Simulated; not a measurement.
# Sn2Pt under changes of volume

One of the cells (22.102 Å³/atom); the others are scaled copies at fixed shape and fractional positions:

```
Pt Sn
1.0
     0.00000    3.21250    3.21250
     3.21250    0.00000    3.21250
     3.21250    3.21250    0.00000
Pt Sn
1 2
Cartesian
  0.0000 0.0000 0.0000
  4.8187 4.8187 4.8187
  1.6062 1.6062 1.6062
```

| Property | Result |
| --- | --- |
| Program | unnamed code |
| Functional | r2SCAN |
| Potentials or basis | all-electron LAPW, scalar-relativistic |
| Cutoff | 245 eV (chosen from the basis error) |
| Basis error allowed | 0.002 eV/atom |
| k mesh | 7 × 7 × 7 |
| Occupations | fermi-dirac, width 0.05 eV |
| Spin | no spin polarisation |

```csv
volume (Å³/atom),energy over the lowest point (meV/atom),pressure (GPa)
20.776,67.47,12.0
21.218,38.64,8.7
21.660,?,?
22.102,5.69,3.2
22.544,0.00,0.9
22.986,0.53,-1.2
23.428,6.61,-3.1
```

Question: What does the run at 21.660 Å³/atom give?

Answer: Energy over the lowest point 18.30 meV/atom; pressure 5.8 GPa.

Worked out: A Birch-Murnaghan fit of order 3 (a polynomial in V^(-2/3)) to the other rows has its minimum at 22.72 Å³/atom with B0 = V·E''(V) = 111 GPa and B' = 4.4. It gives 18.32 meV/atom at 21.660 Å³/atom, against the run's 18.30, and -dE/dV = 5.9 GPa, against 5.8.

Energies are extrapolated to zero smearing.

Run times: 7 timed runs behind this (r2SCAN single point; inputs of 3 atoms) needed 8.7 to 10 s of wall time each (median 9 s), on 2 threads of Arm Neoverse V2. Launch command: `dft run input.yaml --threads 2 --pin off --max-ram 8192MiB --backend cpu --events-out ev --progress --plain --runs-dir out`. The hosts were shared, and the program was a development build.
